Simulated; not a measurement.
# ReW11S24: course of a relaxation

These are results of an electronic-structure code, DFT PBE+D3(BJ), scalar-relativistic, plane waves, PAW, not measurements. (420 eV cutoff, 2×2×2 k-mesh, Gaussian smearing of 0.01 eV, collinear spin)

What was changed: Re on a W site (Wyckoff letter c), charge +0, atoms relaxed at the host's cell.

Spin-orbit coupling is left out, which matters for the bands and energies of heavy elements. The starting moments were lost, and the run ended without a moment.

In a supercell of 36 atoms the defect feels its periodic images.

Command:

```bash
dft run input.yaml --threads 4 --pin off --max-ram 10240MiB --backend cpu --events-out ev --progress --plain --runs-dir out
```

Input:

```yaml
crystal:
  lattice:
    - [9.4791500756, -5.4727898478, 0.0]
    - [0.0, 10.9455796956, 0.0]
    - [0.0, 0.0, 16.9394672175]
  atoms:
    - { symbol: Re, position: [0.0035843644, 0.1639537978, 0.0055702396], spin: 2.0 }
    - { symbol: W, position: [0.5, 0.1666666667, 0.0] }
    - { symbol: W, position: [0.3333333333, 0.3333333333, 0.0] }
    - { symbol: W, position: [0.1666666667, 0.5, 0.0] }
    - { symbol: W, position: [0.0, 0.6666666667, 0.0] }
    - { symbol: W, position: [0.8333333333, 0.3333333333, 0.0] }
    - { symbol: W, position: [0.6666666667, 0.5, 0.0] }
    - { symbol: W, position: [0.5, 0.6666666667, 0.0] }
    - { symbol: W, position: [0.3333333333, 0.8333333333, 0.0] }
    - { symbol: W, position: [0.1666666667, 0.0, 0.0] }
    - { symbol: W, position: [0.8333333333, 0.8333333333, 0.0] }
    - { symbol: W, position: [0.6666666667, 0.0, 0.0] }
    - { symbol: S, position: [0.1522765377, 0.163138551, 0.904646128] }
    - { symbol: S, position: [0.6666666667, 0.1666666667, 0.9069626206] }
    - { symbol: S, position: [0.5, 0.3333333333, 0.9069626206] }
    - { symbol: S, position: [0.3333333333, 0.5, 0.9069626206] }
    - { symbol: S, position: [0.1666666667, 0.6666666667, 0.9069626206] }
    - { symbol: S, position: [0.0011410127, 0.337871094, 0.9066638497] }
    - { symbol: S, position: [0.8333333333, 0.5, 0.9069626206] }
    - { symbol: S, position: [0.6666666667, 0.6666666667, 0.9069626206] }
    - { symbol: S, position: [0.5, 0.8333333333, 0.9069626206] }
    - { symbol: S, position: [0.3333333333, 0.0, 0.9069626206] }
    - { symbol: S, position: [0.0, 0.8333333333, 0.9069626206] }
    - { symbol: S, position: [0.8286243577, 0.0057299006, 0.9032398838] }
    - { symbol: S, position: [0.1725965787, 0.1729768955, 0.0939349606] }
    - { symbol: S, position: [0.6666666667, 0.1666666667, 0.0930373794] }
    - { symbol: S, position: [0.5, 0.3333333333, 0.0930373794] }
    - { symbol: S, position: [0.3333333333, 0.5, 0.0930373794] }
    - { symbol: S, position: [0.1666666667, 0.6666666667, 0.0930373794] }
    - { symbol: S, position: [-0.0019575017, 0.3258371961, 0.0916951675] }
    - { symbol: S, position: [0.8333333333, 0.5, 0.0930373794] }
    - { symbol: S, position: [0.6666666667, 0.6666666667, 0.0930373794] }
    - { symbol: S, position: [0.5, 0.8333333333, 0.0930373794] }
    - { symbol: S, position: [0.3333333333, 0.0, 0.0930373794] }
    - { symbol: S, position: [0.0, 0.8333333333, 0.0930373794] }
    - { symbol: S, position: [0.8363524644, -0.0058112404, 0.0929430055] }
  host:
    lattice:
      - [3.1597166919, 0.0, 0.0]
      - [-1.5798583459, 2.7363949239, 0.0]
      - [0.0, 0.0, 16.9394672175]
    atoms:
      - { symbol: W, position: [0.3333333333, 0.6666666667, 0.0] }
      - { symbol: S, position: [0.6666666667, 0.3333333333, 0.9069626206] }
      - { symbol: S, position: [0.6666666667, 0.3333333333, 0.0930373794] }
basis:
  ecutwfc: 420
  xc_grid: 2
kpoints:
  mp_grid: { grid: [2, 2, 2], shift: [0.0, 0.0, 0.0] }
hamiltonian:
  xc: pbe
  dispersion: d3bj
scf:
  occupations: { method: gaussian, width: 0.01 }
output:
  forces: true
  stress: false
  eigenvalues: true
  populations: true
  charged_corrections:
    defect_position: [0.0, 0.16666667, 0.0]
    epsilon: [[5.6102, 0.0, 0.0], [0.0, 5.6102, 0.0], [0.0, 0.0, 1.4325]]
  write_density: true
  write_potential: true
  elf: true
  volumetric_format: npy
magnetization:
  spin_polarized: true
relax:
  adjacent_minimum: "off"
  f_tol: 0.025
  max_steps: 45
```

F is the free energy.

Steps:

| step | F − F(1) (eV) | largest force component (eV/Å) |
| --- | --- | --- |
| 1 | 0.0000 | 2.212 |
| 2 | -0.3785 | 0.683 |
| 3 | -0.4273 | 0.643 |
| 4 | -0.4705 | 0.093 |
| 5 | -0.4712 | 0.160 |
| 6 | -0.4727 | 0.011 |
| 7 | -0.4727 | 0.011 |

Relaxed structure:

```cif
data_structure
_symmetry_space_group_name_H-M 'P 1'
_symmetry_Int_Tables_number 1
_cell_length_a 10.9456
_cell_length_b 10.9456
_cell_length_c 16.9395
_cell_angle_alpha 90.000
_cell_angle_beta 90.000
_cell_angle_gamma 120.000
_cell_volume 1757.55
loop_
_atom_site_label
_atom_site_type_symbol
_atom_site_fract_x
_atom_site_fract_y
_atom_site_fract_z
_atom_site_occupancy
Re1 Re 0.99974 0.16095 0.99991 1
W1 W 0.49985 0.16672 0.99998 1
W2 W 0.33370 0.33450 0.99995 1
W3 W 0.16820 0.50173 0.99997 1
W4 W 0.99979 0.66745 0.99998 1
W5 W 0.83144 0.33333 0.99995 1
W6 W 0.66621 0.49950 0.99997 1
W7 W 0.49974 0.66668 0.99998 1
W8 W 0.33342 0.83307 0.00000 1
W9 W 0.16590 0.00055 0.99996 1
W10 W 0.83366 0.83440 0.99996 1
W11 W 0.66590 0.00057 0.99995 1
S1 S 0.16699 0.16719 0.90691 1
S2 S 0.66629 0.16687 0.90684 1
S3 S 0.49922 0.33290 0.90680 1
S4 S 0.33330 0.50038 0.90683 1
S5 S 0.16625 0.66696 0.90691 1
S6 S 0.99983 0.32974 0.90895 1
S7 S 0.83337 0.50051 0.90689 1
S8 S 0.66684 0.66717 0.90700 1
S9 S 0.50036 0.83347 0.90679 1
S10 S 0.33272 0.00008 0.90703 1
S11 S 0.99982 0.83361 0.90684 1
S12 S 0.83253 0.99989 0.90688 1
S13 S 0.16692 0.16721 0.09294 1
S14 S 0.66634 0.16687 0.09310 1
S15 S 0.49920 0.33292 0.09314 1
S16 S 0.33328 0.50034 0.09311 1
S17 S 0.16621 0.66689 0.09307 1
S18 S 0.99981 0.32967 0.09091 1
S19 S 0.83336 0.50045 0.09305 1
S20 S 0.66688 0.66720 0.09294 1
S21 S 0.50044 0.83351 0.09317 1
S22 S 0.33269 0.00012 0.09294 1
S23 S 0.99981 0.83365 0.09312 1
S24 S 0.83262 0.99999 0.09297 1
```

The run converged. Time: 22 min on 4 threads of Arm Neoverse V2, on a shared host, peak memory 8.2 GiB.